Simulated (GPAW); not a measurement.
# NiPt (P4/mmm) in GPAW: single point with PBE

Aim: the single point of NiPt with PBE.

Everything below comes from runs of GPAW 26.7.0. Logs are shortened: lines on timing, memory, paths and dates and some standing lists are left out, and cuts for length are marked. The log counts tension as positive stress, the text compression.

## 1. Starting point

It takes space group P4/mmm (No. 123, tetragonal). Conventional cell: a = 2.710 Å, b = 2.710 Å, c = 3.578 Å, α = 90.00°, β = 90.00°, γ = 90.00°. Around Pt (site symmetry 4/mmm) lie 8 Ni at 2.62 Å and 4 Pt at 2.71 Å. Around Ni (site symmetry 4/mmm) lie 8 Pt at 2.62 Å and 4 Ni at 2.71 Å.

The cell comes from a database or a generator and needn't be the stable form of this composition.

## 2. Single point, PBE, collinear spin, ferromagnetic start

The input, run.py:

```python
from ase import Atoms
from ase.dft.bandgap import bandgap
from ase.io import write
from ase.units import GPa
from gpaw import GPAW, PW

atoms = Atoms(['Pt', 'Ni'],
              cell=[[2.7099397941, 0.0, 0.0],
                    [0.0, 2.7099397941, 0.0],
                    [0.0, 0.0, 3.57832]],
              scaled_positions=[[0.0, 0.0, 0.0],
                                [0.5, 0.5, 0.5]],
              pbc=True)
atoms.set_initial_magnetic_moments([0.0, 2.5])

calc = GPAW(mode=PW(600),
            xc='PBE',
            kpts={'size': (10, 10, 8), 'gamma': True},
            occupations={'name': 'fermi-dirac', 'width': 0.05},
            nbands=29,
            convergence={'density': 1e-05, 'energy': 1e-05},
            maxiter=150,
            txt='gpaw.txt')
atoms.calc = calc
energy = atoms.get_potential_energy()
forces = atoms.get_forces()
stress = atoms.get_stress()
calc.write('gs.gpw')
write('result.traj', atoms)
print(f'Energy: {energy:.6f} eV')
print('Forces (eV/A):')
print(forces.round(4))
print('Stress (GPa):', (stress / GPa).round(3))
print('Moments:', calc.get_magnetic_moments().round(3))
print('Fermi level:', round(calc.get_fermi_level(), 4), 'eV')
print(f'Gap: {bandgap(calc)[0]:.4f} eV, direct: {bandgap(calc, direct=True)[0]:.4f} eV')
```

Potentials or basis: GPAW PAW data sets (gpaw-data 1.2.1), pw.

Command:

```bash
OMP_NUM_THREADS=1 python run.py
```

gpaw.txt:

```text
__  _  _
 | _ |_)|_||  |
 |__||  | ||/\| - 26.7.0

Input parameters:
  mode=PW(ecut=600.0),
  convergence={'density': 1e-05, 'energy': 1e-05},
  kpts=MonkhorstPack(size=(10, 10, 8), gamma=True),
  maxiter=150,
  nbands=29,
  occupations=Occupations(name='fermi-dirac', width=0.05),
  xc=XC(name='PBE')

Diagonalizing LCAO Hamiltonian
Converting LCAO to pw mode
   .------.
  /|      |
 * |      |
 | | Ni   |
 | .------.
 |/      /
 Pt-----*

Atoms  # Å, Bohr magnetons
|   | symbol |        x |        y |        z |    initial magnetic moments |
|---|--------|----------|----------|----------|-----------------------------|
| 0 |     Pt | 0.000000 | 0.000000 | 0.000000 | ( 0.0000,  0.0000,  0.0000) |
| 1 |     Ni | 1.354970 | 1.354970 | 1.789160 | ( 0.0000,  0.0000,  2.5000) |

Unit cell  # Å
| periodic |        x |        y |        z |  lengths |    angles |
|----------|----------|----------|----------|----------|-----------|
|      yes | 2.709940 | 0.000000 | 0.000000 | 2.709940 | 90.000000 |
|      yes | 0.000000 | 2.709940 | 0.000000 | 2.709940 | 90.000000 |
|      yes | 0.000000 | 0.000000 | 3.578320 | 3.578320 | 90.000000 |

Number of symmetries: 16
Symmetry operations  # r_c * U_cc + t_c -> r_c
|    | kind |            matrix            |
|----|------|------------------------------|
|  0 |  E   |  1, 0, 0,  0, 1, 0,  0, 0, 1 |
|  1 |  σ   |  1, 0, 0,  0, 1, 0,  0, 0,-1 |
|  2 |  σ   |  1, 0, 0,  0,-1, 0,  0, 0, 1 |
|  3 |  C2  |  1, 0, 0,  0,-1, 0,  0, 0,-1 |
|  4 |  σ   |  0, 1, 0,  1, 0, 0,  0, 0, 1 |
|  5 |  C2  |  0, 1, 0,  1, 0, 0,  0, 0,-1 |
|  6 |  C4  |  0, 1, 0, -1, 0, 0,  0, 0, 1 |
|  7 |  S4  |  0, 1, 0, -1, 0, 0,  0, 0,-1 |
|  8 |  C4  |  0,-1, 0,  1, 0, 0,  0, 0, 1 |
|  9 |  S4  |  0,-1, 0,  1, 0, 0,  0, 0,-1 |
| 10 |  σ   |  0,-1, 0, -1, 0, 0,  0, 0, 1 |
| 11 |  C2  |  0,-1, 0, -1, 0, 0,  0, 0,-1 |
| 12 |  σ   | -1, 0, 0,  0, 1, 0,  0, 0, 1 |
| 13 |  C2  | -1, 0, 0,  0, 1, 0,  0, 0,-1 |
| 14 |  C2  | -1, 0, 0,  0,-1, 0,  0, 0, 1 |
| 15 |  i   | -1, 0, 0,  0,-1, 0,  0, 0,-1 |

BZ-sampling:
  Number of BZ points: 800
  Number of IBZ points: 105

  Monkhorst-Pack size: [10, 10, 8]
  Monkhorst-Pack shift: [0.05, 0.05, 0.0625]

K-points  # in reciprocal-cell coordinates
|     |                                coordinates |     weight |
|-----|--------------------------------------------|------------|
|   0 | (  0.00000000,   0.00000000,   0.00000000) | 0.00125000 |
|   1 | (  0.00000000,   0.00000000,   0.12500000) | 0.00250000 |
|   2 | (  0.00000000,   0.00000000,   0.25000000) | 0.00250000 |
|   3 | (  0.00000000,   0.00000000,   0.37500000) | 0.00250000 |
|   4 | (  0.00000000,   0.00000000,   0.50000000) | 0.00125000 |
|   5 | (  0.10000000,   0.00000000,   0.00000000) | 0.00500000 |
|   6 | (  0.10000000,   0.00000000,   0.12500000) | 0.01000000 |
|   7 | (  0.10000000,   0.00000000,   0.25000000) | 0.01000000 |
|   8 | (  0.10000000,   0.00000000,   0.37500000) | 0.01000000 |
[... 75 lines left out ...]

    Using partial waves for Ni as LCAO basis

Reference energy: -541743.361215  # eV

eigensolver:
  PPCG
  Converge bands: occupied
  niter=2

density mixing:
  MSR1-Mixer
  Pratt-step length: 0.05
  Maximum mixing coefficient: 0.75
  Old densities: 10
  SVD Regularization: 0.005
  Good broyden scale: 1.0
  Trust region scale: 1.0
  Backstep threshold: 4.0
  History deletion threshold: 6.0
  Fourier metric: weight=20.0, sigma=0.015

occupation numbers:
  Fermi-Dirac:
    width: 0.0500  # eV

poisson solver:
  ecut: 4800.0  # eV

xc functional:
  name: PBE with 2 nearest neighbor stencil

convergence criteria:
- Maximum integral of absolute [dens]ity change: 1e-05 electrons / valence electron
- Maximum [total energy] change in last 3 cyles: 1e-05 eV / valence electron
- Maximum integral of absolute [eigenst]ate change: 4e-08 eV^2 / valence electron
maximum number of iterations: 150

SCF iterations
|iter     | |      energy | eigst |  dens |  magmom |
|---------|-|-------------|-------|-------|---------|
|iter:   1| |  -23.503931 | +0.07 |       |  +2.4672|
|iter:   2| |  -17.844167 | -2.20 | -0.68 |  +2.3570|
|iter:   3| |  -16.985479 | -1.41 | -0.76 |  +1.7599|
|iter:   4| |  -13.836257 | -1.81 | -0.92 |  +1.7530|
|iter:   5| |  -13.818171 | -2.97 | -1.26 |  +1.5067|
|iter:   6| |  -13.860289 | -3.06 | -1.63 |  +1.2222|
|iter:   7| |  -13.862433 | -4.44 | -2.39 |  +1.1384|
|iter:   8| |  -13.862031 | -5.00 | -2.50 |  +1.1212|
|iter:   9| |  -13.862030 | -6.00 | -3.06 |  +1.1127|
|iter:  10| |  -13.862038c| -6.44 | -3.37 |  +1.1121|
|iter:  11| |  -13.862029c| -7.02 | -3.76 |  +1.1109|
|iter:  12| |  -13.862027c| -7.93c| -4.21 |  +1.1103|
|iter:  13| |  -13.862028c| -8.01c| -4.90 |  +1.1101|
|iter:  14| |  -13.862028c| -8.42c| -5.25c|  +1.1101|

Converged in 14 steps
Energy contributions relative to reference atoms: (reference = -541743.361215)

Energy contributions:
  Kinetic:           3.210141
  Coulomb:          -3.024173
  Zero:             -0.430726
  External:          0.000000
  Xc:              -13.605426
  Entropy:          -0.023689
  Spinorbit:         0.000000
  ----------------------------
  Free energy:     -13.873872
  Extrapolated:    -13.862028

dipole moment: (-9.307211, -9.307211, -12.289639)  # |e|*Ang

Total magnetic moment: (0.000000, 0.000000, 1.110121)

Local magnetic moments
|        x |        y |        z |
|----------|----------|----------|
| 0.000000 | 0.000000 | 0.375848 |  # Pt   0
| 0.000000 | 0.000000 | 0.781281 |  # Ni   1

Fermi level: 10.458
Eigenvalues  # (at kpt = [0.000, 0.000, 0.000])
| band index |      eig [eV] | occ [0-1] |      eig [eV] | occ [0-1] |
|------------|---------------|-----------|---------------|-----------|
|          0 |       -53.600 |     1.000 |       -52.636 |     1.000 |
|        ... |               |           |               |           |
|          8 |         4.409 |     1.000 |         4.623 |     1.000 |
|          9 |         7.304 |     1.000 |         7.850 |     1.000 |
|         10 |         7.304 |     1.000 |         7.850 |     1.000 |
|         11 |         8.152 |     1.000 |         8.786 |     1.000 |
|         12 |         8.732 |     1.000 |         9.284 |     1.000 |
|         13 |         9.310 |     1.000 |         9.829 |     1.000 |
|         14 |        10.198 |     0.994 |        10.704 |     0.007 |
|         15 |        10.324 |     0.935 |        11.082 |     0.000 |
|         16 |        10.324 |     0.935 |        11.082 |     0.000 |
|         17 |        13.444 |     0.000 |        13.454 |     0.000 |
|         18 |        21.292 |     0.000 |        21.488 |     0.000 |
|         19 |        22.169 |     0.000 |        22.210 |     0.000 |
|         20 |        22.169 |     0.000 |        22.210 |     0.000 |
|         21 |        28.901 |     0.000 |        28.831 |     0.000 |
|         22 |        29.458 |     0.000 |        29.594 |     0.000 |
|        ... |               |           |               |           |
|         28 |        40.626 |     0.000 |        40.791 |     0.000 |

No gap
No difference between direct/indirect transitions

Forces  # eV/Ang
|        x |        y |       z |
|----------|----------|---------|
| -0.00000 | -0.00000 | 0.00000 |  # Pt   0
|  0.00000 |  0.00000 | 0.00000 |  # Ni   1

Stress tensor  # eV/Ang^3
|         x |         y |         z |
|-----------|-----------|-----------|
| -0.034182 |  0.000000 |  0.000000 |
|  0.000000 | -0.034182 |  0.000000 |
|  0.000000 |  0.000000 | -0.037326 |

# Writing to gs.gpw (mode='')
```

stdout:

```text
Energy: -13.862028 eV
Forces (eV/A):
[[-0. -0.  0.]
 [ 0.  0.  0.]]
Stress (GPa): [-5.477 -5.477 -5.98   0.     0.     0.   ]
Moments: [0.376 0.781]
Fermi level: 10.4576 eV
Gap: 0.0000 eV, direct: 0.0000 eV
```

Run time: 1.7 min. Hardware: 1 thread of Arm Neoverse V2, shared host; peak memory 0.24 GiB.

What came out:

| Quantity | Value |
| --- | --- |
| Free energy | -13.8739 eV |
| Pressure | 5.6 GPa |
| Band gap on the k mesh | none (metal or under the smearing width) |
| Net moment | 1.11 μB per cell |
| Site moments | Pt +0.38; Ni +0.78 μB |

Levels at points of the mesh, in eV from the Fermi level:
Spin up:
| k point | band 15 | band 16 | band 17 | band 18 | band 19 | band 20 |
| --- | --- | --- | --- | --- | --- | --- |
| (0.00, 0.00, 0.00) | -0.26 | -0.13 | -0.13 | 2.99 | 10.83 | 11.71 |
| (0.00, 0.00, 0.50) | -1.89 | -1.75 | -1.28 | -0.76 | 15.95 | 16.57 |
| (0.50, 0.00, 0.00) | -1.73 | -1.52 | 0.26 | 2.22 | 11.06 | 11.47 |
| (0.50, 0.00, 0.50) | -0.47 | -0.33 | -0.20 | -0.11 | 5.18 | 6.91 |
| (0.50, 0.50, 0.00) | -0.14 | 0.67 | 1.55 | 1.55 | 7.99 | 9.69 |
| (0.50, 0.50, 0.50) | -0.78 | 0.68 | 7.17 | 7.26 | 7.26 | 8.64 |
Spin down:
```tsv
k point	band 12	band 13	band 14	band 15	band 16	band 17	band 18	band 19	band 20	band 21
(0.00, 0.00, 0.00)	-1.67	-1.17	-0.63	0.25	0.62	0.62	3.00	11.03	11.75	11.75
(0.00, 0.00, 0.50)	-1.87	-1.87	-1.23	-0.92	-0.92	-0.51	-0.47	16.07	16.60	16.99
(0.50, 0.00, 0.00)	-2.07	-1.98	-1.23	-1.11	-0.74	0.86	2.46	11.20	11.72	13.99
(0.50, 0.00, 0.50)	-1.61	-0.49	-0.33	-0.10	0.32	0.36	0.49	5.57	7.16	17.05
(0.50, 0.50, 0.00)	0.01	0.36	0.71	0.71	0.99	1.55	1.55	8.26	9.91	11.40
(0.50, 0.50, 0.50)	-2.17	-1.19	-0.90	0.01	1.00	7.35	7.53	7.53	8.89	9.09
```

Caveat: the stock nickel data set gives pressures a few GPa off other programs. The run has no spin-orbit coupling, so splittings on Pt are missing.
